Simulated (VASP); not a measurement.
A run of VASP 6.6.1 is set up as follows.

File INCAR:

```
PREC = Accurate
ENCUT = 520
EDIFF = 1E-7
ISMEAR = 0
SIGMA = 0.02
LREAL = False
LASPH = True
NELM = 100
ALGO = Normal
ISIF = 2
LWAVE = False
LCHARG = False
GGA = PE
NBANDS = 11
```

KPOINTS

```
Automatic mesh
0
Gamma
  8 8 8
```

Contents of POSCAR:

```
AlP
1.0
   -0.0306891300      2.6469783450      2.6469783450
    2.6996077500     -0.0698545650      2.6861437800
    2.6996077500      2.6861437800     -0.0698545650
Al P
1 1
Direct
   -0.0424937905      0.0243406037      0.0243406037
    0.7924937905      0.7256593963      0.7256593963
```

Potentials or basis: VASP PAW PBE potentials, release 64 (Al, P).

The run is started by

```sh
$ cat potpaw_PBE.64/Al/POTCAR potpaw_PBE.64/P/POTCAR > POTCAR
$ mpirun -np 1 vasp_std > vasp.out
```

Predict the band gap on the k mesh.

0.31 eV, indirect (least direct gap 2.50 eV).

What does it give for the pressure?

6.3 GPa.

Stress tensor (GPa, compression positive):
```
 3.97  2.94  2.94
 2.94  7.48 -5.53
 2.94 -5.53  7.48
```

Caveat: forces of over 1 eV/Å show positions far from the minimum, so gaps and moduli don't describe the material at rest. A k mesh can miss the band edges.

The PBE single point behind this (2 atoms in its input) took 32 s on one MPI rank of AMD EPYC 9R14 (Zen 4). The host was shared with other jobs.
